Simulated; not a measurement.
# SnO2 (P4_2/mnm): Ge in place of Sn, part 2 of 2

Aim: put Ge in place of Sn into a supercell of SnO2 (P4_2/mnm) with 48 atoms, relax the atoms and find what it costs and how the neighbours respond.

DFT PBE, scalar-relativistic, plane waves, PAW. The steps go on from the part before.

### 3 The log goes on: Ge_Sn, charge +0, atoms relaxed at the host's cell

The log, continued:

```text
  k-point 0: bands = ["-15.4135", "-15.4060", "-15.2898", "-15.2678", "-15.2597", "-12.3979", "-12.3806", "-12.3278", "-12.3220", "-12.3161", "-12.2712", "-12.2476", "-12.2390", "-12.2220", "-12.1676", "-12.1665", "-12.0208", "-11.9918", "-11.9900", "-11.9572", "-11.9372", "-11.9219", "-11.9185", "-11.9024", "-11.7689", "-11.7510", "-11.7453", "-11.7360", "-11.7245", "-11.7213", "-11.7124", "-11.6806", "-11.6487", "-11.6467", "-11.6294", "-11.6292", "-11.6234", "-11.6103", "-11.5950", "-11.5897", "-11.5787", "-11.5709", "-11.5623", "-11.5365", "-11.5328", "-11.5257", "-11.5234", "-11.5214", "-11.5180", "-11.5166", "-11.5151", "-11.5146", "-11.5083", "-11.5060", "-11.5016", "-11.4997", "-11.4985", "-11.4925", "-11.4906", "-11.4887", "-11.4844", "-11.4810", "-11.4762", "-11.4757", "-11.4687", "-11.4673", "-11.4657", "-11.4657", "-11.4653", "-11.4624", "-11.4594", "-11.4559", "-11.4558", "-11.4528", "-11.4462", "-11.4447", "-11.4424", "-11.4422", "-11.4356", "-11.4328", "-9.6809", "-9.6001", "-9.5749", "-9.5136", "-9.0566", "-9.0346", "-8.9760", "-8.9714", "-8.4718", "-8.3611", "-8.3599", "-8.3532", "-8.3211", "-8.3190", "-8.2753", "-8.2686", "-8.2515", "-8.2374", "-8.1753", "-8.1438", "-7.4473", "-7.3608", "-7.3375", "-7.3134", "-7.3121", "-7.2243", "-7.2164", "-7.1943", "-7.0657", "-7.0550", "-7.0356", "-7.0013", "0.6720", "1.1522", "1.2148", "1.2606", "1.3895", "1.3994", "1.4055", "1.5117", "1.9500", "2.0217", "2.0260", "2.1283", "3.1941", "3.2864", "3.3155", "3.3280", "3.5359", "3.5819", "3.6204", "3.6562", "4.2579", "4.3353", "4.3561", "4.3898", "4.4044", "4.4424", "4.4712", "4.4797", "4.8142", "4.8282", "4.8716", "4.9391", "4.9872", "4.9956", "5.0378", "5.0631", "5.2179", "5.2230", "5.2660", "5.2926", "5.6381", "5.6717", "5.7110", "5.7309", "5.7361", "5.7656", "5.7748", "5.8786", "5.9656", "6.0032", "6.0210", "6.0595", "6.4254", "6.4545", "6.4884", "6.4893", "6.9018", "6.9294", "6.9345", "6.9545", "7.0046", "7.0530", "7.0874", "7.0947", "7.1039", "7.1044", "7.1458", "7.1601", "7.2047", "7.2347", "7.2728", "7.2997", "7.3082", "7.3631", "7.3799", "7.4078", "7.5327", "7.5797", "7.6053", "7.6056", "7.6427", "7.6561", "7.6735", "7.6788", "7.7643", "7.7987", "7.8008", "7.8136", "7.8381", "7.8558", "7.8659", "7.9174", "8.1614", "8.1720", "8.1997", "8.3155", "11.5464", "11.5960", "11.6741", "11.6807", "13.0759", "13.2181", "13.2208", "13.2877", "13.5200", "13.6292", "13.6355", "13.7169", "13.9940", "14.1079", "14.1488", "14.1774", "15.5217", "15.7134", "15.7274", "15.7387", "15.7546", "15.7697", "15.7846", "15.8722", "16.2846", "16.3329", "16.3883", "16.3921", "17.6347", "17.7564", "17.7977", "17.8144", "17.8593", "17.9391", "17.9687", "17.9943", "18.0155", "18.0941", "18.1830", "18.1910", "18.9183", "18.9366", "18.9526", "18.9887", "19.0611", "19.0951", "19.1012", "19.1508"]
  k-point 1: bands = ["-15.4135", "-15.4060", "-15.2898", "-15.2678", "-15.2597", "-12.4048", "-12.3912", "-12.3875", "-12.3248", "-12.2602", "-12.2462", "-12.2226", "-12.2145", "-12.1808", "-12.1609", "-12.1532", "-12.1137", "-12.0879", "-11.9941", "-11.9700", "-11.9122", "-11.8977", "-11.8800", "-11.8367", "-11.8331", "-11.7775", "-11.7547", "-11.7507", "-11.7280", "-11.6915", "-11.6867", "-11.6547", "-11.6542", "-11.6449", "-11.6300", "-11.6264", "-11.6213", "-11.5979", "-11.5960", "-11.5780", "-11.5755", "-11.5711", "-11.5675", "-11.5464", "-11.5442", "-11.5346", "-11.5345", "-11.5294", "-11.5293", "-11.5186", "-11.5180", "-11.5134", "-11.5115", "-11.5060", "-11.5042", "-11.5023", "-11.4996", "-11.4978", "-11.4961", "-11.4954", "-11.4936", "-11.4896", "-11.4852", "-11.4737", "-11.4717", "-11.4674", "-11.4665", "-11.4656", "-11.4590", "-11.4576", "-11.4552", "-11.4549", "-11.4544", "-11.4505", "-11.4458", "-11.4446", "-11.4306", "-11.4285", "-11.4209", "-11.4129", "-9.9083", "-9.5703", "-9.5274", "-9.1634", "-9.0955", "-8.8474", "-8.8017", "-8.7822", "-8.7746", "-8.6935", "-8.6672", "-8.6516", "-8.5536", "-8.5481", "-8.2737", "-8.2700", "-8.0818", "-7.8348", "-7.7897", "-7.5955", "-7.5565", "-7.5068", "-7.4964", "-7.4649", "-7.4574", "-7.1704", "-7.1644", "-7.0731", "-7.0702", "-7.0464", "-7.0401", "-7.0360", "0.6023", "1.0443", "1.1121", "1.1621", "1.2202", "1.5010", "1.6533", "1.8645", "1.9429", "1.9466", "2.0303", "2.4999", "2.5330", "3.3865", "3.4948", "3.6565", "3.7945", "3.8058", "3.8086", "3.8495", "3.8854", "3.9387", "4.2006", "4.2213", "4.2954", "4.3438", "4.3719", "4.4244", "4.5724", "4.6091", "4.6598", "4.7303", "4.9520", "5.0171", "5.1755", "5.2279", "5.2308", "5.2417", "5.2974", "5.3676", "5.4986", "5.5438", "5.5724", "5.5913", "5.6302", "5.6712", "5.9855", "6.0447", "6.1527", "6.2546", "6.5881", "6.6439", "6.6444", "6.6830", "6.7044", "6.7176", "6.7255", "6.7809", "6.7835", "6.7939", "6.8119", "6.8178", "6.8359", "6.9447", "7.0569", "7.0633", "7.2179", "7.2382", "7.2674", "7.2854", "7.3185", "7.3487", "7.3612", "7.3876", "7.3926", "7.3960", "7.4601", "7.5095", "7.5682", "7.6203", "7.6693", "7.6798", "7.6932", "7.7198", "7.7276", "7.7699", "7.8324", "7.8545", "7.8749", "7.8776", "7.8991", "7.9267", "7.9497", "8.0864", "8.1773", "8.3548", "10.4811", "12.1532", "12.2049", "12.4795", "12.5414", "13.1416", "13.1720", "13.1988", "13.2258", "13.3349", "13.4135", "13.6348", "14.1105", "14.1228", "14.4467", "14.5084", "14.8385", "15.0174", "15.4651", "15.5405", "16.4063", "16.6951", "16.7060", "16.7343", "16.7576", "16.8261", "16.8604", "16.8931", "16.9163", "16.9595", "16.9605", "17.0838", "17.1577", "17.1958", "17.8146", "17.8396", "17.9159", "17.9332", "18.7198", "18.7435", "18.7568", "18.9170", "18.9493", "18.9564", "18.9966", "19.0001", "19.1287", "19.1460"]
  k-point 2: bands = ["-15.4135", "-15.4060", "-15.2898", "-15.2678", "-15.2597", "-12.4066", "-12.3966", "-12.3790", "-12.3078", "-12.2458", "-12.2392", "-12.2218", "-12.1808", "-12.1789", "-12.1786", "-12.1566", "-12.1530", "-12.1254", "-12.0455", "-11.9747", "-11.9603", "-11.9023", "-11.8078", "-11.7688", "-11.7543", "-11.7538", "-11.7510", "-11.7323", "-11.7226", "-11.7129", "-11.7114", "-11.6817", "-11.6802", "-11.6753", "-11.6551", "-11.6323", "-11.6130", "-11.6075", "-11.6041", "-11.5985", "-11.5752", "-11.5733", "-11.5616", "-11.5341", "-11.5335", "-11.5307", "-11.5242", "-11.5165", "-11.5163", "-11.5150", "-11.5144", "-11.5100", "-11.5042", "-11.5033", "-11.5008", "-11.4981", "-11.4969", "-11.4961", "-11.4941", "-11.4929", "-11.4845", "-11.4821", "-11.4744", "-11.4740", "-11.4716", "-11.4695", "-11.4687", "-11.4665", "-11.4645", "-11.4620", "-11.4574", "-11.4564", "-11.4545", "-11.4518", "-11.4467", "-11.4438", "-11.4429", "-11.4420", "-11.4350", "-11.4333", "-10.0063", "-9.3176", "-9.2972", "-9.2494", "-9.2176", "-9.1833", "-8.8699", "-8.8591", "-8.7844", "-8.7456", "-8.5107", "-8.4945", "-8.4249", "-8.3995", "-8.2899", "-8.2712", "-8.1589", "-8.1260", "-7.8690", "-7.5017", "-7.4779", "-7.4458", "-7.4302", "-7.3736", "-7.3636", "-7.3137", "-7.2840", "-7.0782", "-7.0655", "-7.0495", "-7.0281", "-7.0245", "0.4231", "0.8401", "1.0099", "1.1437", "1.6980", "1.8899", "1.8970", "1.9759", "2.1487", "2.1603", "2.1748", "2.2169", "2.5345", "2.6102", "2.6943", "3.2948", "3.3001", "3.3278", "3.3721", "4.0817", "4.1224", "4.4592", "4.5409", "4.5488", "4.5836", "4.6444", "4.6599", "4.6674", "4.7242", "4.7653", "4.7971", "4.8282", "4.8619", "4.8737", "4.8910", "4.9264", "5.0550", "5.3798", "5.5364", "5.7125", "5.7268", "5.7694", "5.7736", "5.7884", "5.7994", "5.8902", "6.0119", "6.0476", "6.0785", "6.0798", "6.2011", "6.2074", "6.2093", "6.2149", "6.4056", "6.5054", "6.6568", "6.6757", "6.6942", "6.7198", "6.7635", "6.7660", "6.9429", "6.9661", "6.9801", "7.0101", "7.1658", "7.1887", "7.2007", "7.2280", "7.4580", "7.4695", "7.4904", "7.5163", "7.5491", "7.5606", "7.5659", "7.5995", "7.6159", "7.7052", "7.7079", "7.7248", "7.7358", "7.7691", "7.7750", "7.7917", "7.7992", "7.8336", "7.8599", "7.8779", "7.8906", "7.9049", "7.9329", "7.9577", "8.0601", "8.4924", "10.1475", "12.5663", "12.6620", "12.7320", "12.7536", "12.7965", "12.8265", "12.9029", "12.9483", "13.0844", "13.9152", "14.0122", "14.0298", "14.1329", "14.3960", "14.6480", "15.1093", "15.2901", "15.7323", "15.8576", "15.9017", "15.9241", "16.0267", "16.1048", "16.3160", "16.4332", "16.4688", "16.5162", "17.1669", "17.2046", "17.2540", "17.6737", "17.8938", "17.9812", "18.0857", "18.3251", "18.3364", "18.3681", "18.4805", "18.4948", "18.5085", "18.5120", "18.7788", "18.7813", "18.8582", "18.9243", "18.9395", "18.9633"]
--- Relaxed structure (5 steps of the walk, 5 accepted, 0 SCFs on fresh bases) ---
  F+E_penalty+E_count = -112813.95879712 eV   max|allowed force component| = 2.799e-2 eV/Å
  atoms:
    - { symbol: Ge, position: [0.49999999999999994, 0.375, 0.375] }
    - { symbol: Sn, position: [0.49999999999999994, 0.6217581654447865, 0.6217581654447865] }
    - { symbol: Sn, position: [0.4999999999999999, 0.875, 0.875] }
    - { symbol: Sn, position: [0.49999999999999994, 0.12824183455521354, 0.12824183455521354] }
    - { symbol: Sn, position: [0.0, 0.875, 0.375] }
    - { symbol: Sn, position: [0.0, 0.12500000000000003, 0.625] }
    - { symbol: Sn, position: [0.0, 0.375, 0.875] }
    - { symbol: Sn, position: [0.0, 0.625, 0.12500000000000003] }
    - { symbol: Sn, position: [0.001615362174123823, 0.0017367869916922341, 0.0017367869916922346] }
    - { symbol: Sn, position: [0.0016153621741238232, 0.24987857518243153, 0.24987857518243153] }
    - { symbol: Sn, position: [-0.0016153621741238227, 0.5001214248175684, 0.5001214248175684] }
    - { symbol: Sn, position: [-0.001615362174123823, 0.7482632130083079, 0.7482632130083079] }
    - { symbol: Sn, position: [0.5, 0.4967064726122839, 0.004537177543335419] }
    - { symbol: Sn, position: [0.5, 0.7454628224566646, 0.2532935273877161] }
    - { symbol: Sn, position: [0.5, 0.004537177543335419, 0.4967064726122839] }
    - { symbol: Sn, position: [0.5, 0.25329352738771616, 0.7454628224566646] }
    - { symbol: O, position: [0.49999999999999994, 0.5200332007445481, 0.22996679925545183] }
    - { symbol: O, position: [0.49999999999999994, 0.7794188324276206, 0.4728823077090552] }
    - { symbol: O, position: [0.5, 0.03143514048429508, 0.7185648595157049] }
    - { symbol: O, position: [0.5, 0.27711769229094474, 0.9705811675723793] }
    - { symbol: O, position: [0.9926834919833397, 0.024244225051401946, 0.21843926693193788] }
    - { symbol: O, position: [1.0, 0.27889556785542907, 0.471104432144571] }
    - { symbol: O, position: [1.0073165080166602, 0.5315607330680621, 0.7257557749485981] }
    - { symbol: O, position: [1.0, 0.778895567855429, 0.971104432144571] }
    - { symbol: O, position: [0.5, 0.22996679925545183, 0.5200332007445481] }
    - { symbol: O, position: [0.49999999999999994, 0.4728823077090552, 0.7794188324276206] }
    - { symbol: O, position: [0.5, 0.7185648595157049, 0.03143514048429509] }
    - { symbol: O, position: [0.5, 0.9705811675723793, 0.27711769229094474] }
    - { symbol: O, position: [1.0073165080166602, 0.7257557749485981, 0.5315607330680621] }
    - { symbol: O, position: [1.0, 0.971104432144571, 0.778895567855429] }
    - { symbol: O, position: [0.9926834919833397, 0.21843926693193788, 0.024244225051401946] }
    - { symbol: O, position: [1.0, 0.471104432144571, 0.27889556785542907] }
    - { symbol: O, position: [0.31343059706885124, 0.1655637865204516, 0.16556378652045162] }
    - { symbol: O, position: [0.3134305970688513, 0.39786681054839956, 0.39786681054839956] }
    - { symbol: O, position: [0.3071232818522693, 0.6523963855523042, 0.6523963855523042] }
    - { symbol: O, position: [0.3071232818522693, 0.9047268962999648, 0.9047268962999648] }
    - { symbol: O, position: [0.8066947449654761, 0.6512697397328241, 0.15530781381532408] }
    - { symbol: O, position: [0.8066947449654761, 0.901386931150152, 0.405425005232652] }
    - { symbol: O, position: [0.806694744965476, 0.15530781381532405, 0.6512697397328241] }
    - { symbol: O, position: [0.806694744965476, 0.4054250052326519, 0.901386931150152] }
    - { symbol: O, position: [0.6865694029311489, 0.35213318945160044, 0.3521331894516004] }
    - { symbol: O, position: [0.6865694029311488, 0.5844362134795484, 0.5844362134795484] }
    - { symbol: O, position: [0.6928767181477307, 0.845273103700035, 0.8452731037000351] }
    - { symbol: O, position: [0.6928767181477308, 0.09760361444769566, 0.09760361444769566] }
    - { symbol: O, position: [0.19330525503452398, 0.8486130688498481, 0.344574994767348] }
    - { symbol: O, position: [0.1933052550345239, 0.09873026026717602, 0.5946921861846759] }
    - { symbol: O, position: [0.19330525503452392, 0.344574994767348, 0.8486130688498481] }
    - { symbol: O, position: [0.1933052550345239, 0.5946921861846759, 0.09873026026717602] }
```

Wall time 39 s (8 threads of Arm Neoverse V1, shared host); peak memory 2.4 GiB.

Step by step:

```tsv
step	energy from step 1 (eV/cell)	largest force component (eV/Å)
1	0.0000	1.2075
2	-0.5250	0.4946
3	-0.5976	0.2109
4	-0.6114	0.0279
5	-0.6114	0.0280
```

Step 1 is the start. Step 5 solves the same geometry again.

The largest move, 0.12 Å, is shared by several atoms, O41 among them.

Result: free energy -112813.959 eV, gap on the mesh 1.66 eV.

### 4 How the shell moved

| state | neighbours of the first change (round the atom where it ends) | largest move from the ideal sites (Å) | cell moment (μB) | gap on the mesh (eV) |
| --- | --- | --- | --- | --- |
| ideal sites | 6 O at 2.09 Å |  | 0.00 |  |
| charge 0 | 4 O at 1.97, 2 O at 1.98 Å | 0.12 | 0.00 | 1.66 |

### 5 What came out

What follows sums up all 2 parts.

| quantity | value |
| --- | --- |
| formation energy, neutral | 0.61 eV |
| largest move, neutral | 0.12 Å |

In words: With atoms taken from and given to the elements' standard states, the neutral defect costs 0.61 eV; that is one limit of the chemical potentials, and it holds no correction for gases. In the neutral cell the 6 nearest neighbours move in by 0.12 Å on average. A cell of 48 atoms is small: the defect feels its images, and no test of size was made.
